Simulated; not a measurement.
Yb on a Zn site in ZnS: two starts of the same cell

All numbers are calculated (PBE+U (Yb 6 eV), one run with spin polarisation and one without, no spin-orbit coupling; PAW set soft_2, 420 eV, k-mesh 2×2×2 shifted by half a step), not measured.

The host crystal:

```
CELL_PARAMETERS angstrom
0.00000 2.72118 2.72118
2.72118 0.00000 2.72118
2.72118 2.72118 0.00000
ATOMIC_POSITIONS crystal
Zn 0.00000 0.00000 0.00000
S 0.25000 0.25000 0.25000
```

The dopant sits at (0.000, 0.000, 0.000) in fractions of that cell, in a supercell of 32 atoms (matrix rows [[1,1,1],[1,-3,1],[1,1,-3]]). The two runs start Yb with different moments and its neighbours at different distances; then the atoms relax.

```csv
start,starting moment on Yb (μB),final moment along the start's (μB),moment of the cell (μB),"4f electrons (Löwdin, with covalent weight)",nearest neighbours (Å),gap on the mesh (eV),carrier in a band of the host
first (2.36 Å to the neighbours),0,0.00,0.00,–,4 S at 2.63,2.99,no
second (2.53 Å to the neighbours),1,0.00,0.00,14.0,4 S at 2.63,2.99,no
```

Task: Which start ends lower?

Result: Neither: both end within 0.01 eV, with a moment that matches Yb2+ (4f14).

Caveats: a moment set at the start was lost; open f or d shells may hold a state above the lowest; the supercell is small; the atoms kept the symmetry of the start, so a distorted state could lie lower.

Timing: 7 of the runs behind this took 0.6 s to 2.9 min of wall time each (median 5.4 s), on 8 threads of Arm Neoverse V2. Among them: PBE cell relaxation (2 atoms), 1.4 s; PBE single point (32 atoms), 4.3 s; PBE phonon run, 5.4 s; PBE+U relaxation (3 runs, 32 atoms), 29 s to 2.9 min each. This isn't a like-for-like benchmark. The machines were shared, and the program was a development build.
